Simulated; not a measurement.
## Comparing structures of CdH2O2

Computed with DFT PBE, scalar-relativistic, plane waves, PAW. All cells share a 420 eV cutoff and Γ-centred k meshes spaced at most 0.3 Å⁻¹ (0.19 for metals, 2π included).

All energies are static (0 K, no zero-point motion). The comparison covers the computed candidates alone. The k mesh leaves about 4 meV/atom of noise in metals.  Against the elements the lowest lies at -1.04 eV/atom.

3 of the 7 relaxed structures, chosen for unlike contacts. Contacts of a pair count up to 1.25 times its shortest distance.

```csv
cell,type or group,contacts,shortest Cd–O (Å),V (Å³/atom),gap on mesh (eV)
A,Cm,Cd: 7 Cd + 6 O; H: 1 O; O: 3 Cd + 1 H,2.28,10.43,1.71
B,P4/mbm,Cd: 2 Cd + 4 H + 8 O; H: 2 Cd + 2 O; O: 4 Cd + 2 H,2.53,8.87,0.00
C,P4/mbm,Cd: 2 Cd + 8 O; H: 1 O; O: 4 Cd + 1 H,2.52,9.76,0.63
```

Ewald sums with the formal charges Cd +2, H +1, O -2 on these cells give, over the lowest: A 0.00, C 0.24, B 1.41 eV/atom.

Task: Does density functional theory give the same order, and if not, why?

Result: It gives A (Cm) 0, C (P4/mbm) 156, B (P4/mbm) 608 meV/atom. Both put A first. The point charges spread the structures over 1.41 eV/atom, the full calculation over 0.61: what the model leaves out cancels most of the difference.

Cost: 13 of the runs behind this (inputs of 2 to 10 atoms) took 4.1 s to 13 min of wall time each (median 57 s), on 1 to 2 threads of Arm Neoverse V1 or Intel Xeon at 2.5 GHz (Skylake/Cascade Lake), where recorded. Some hosts were shared, and the program was a development build.
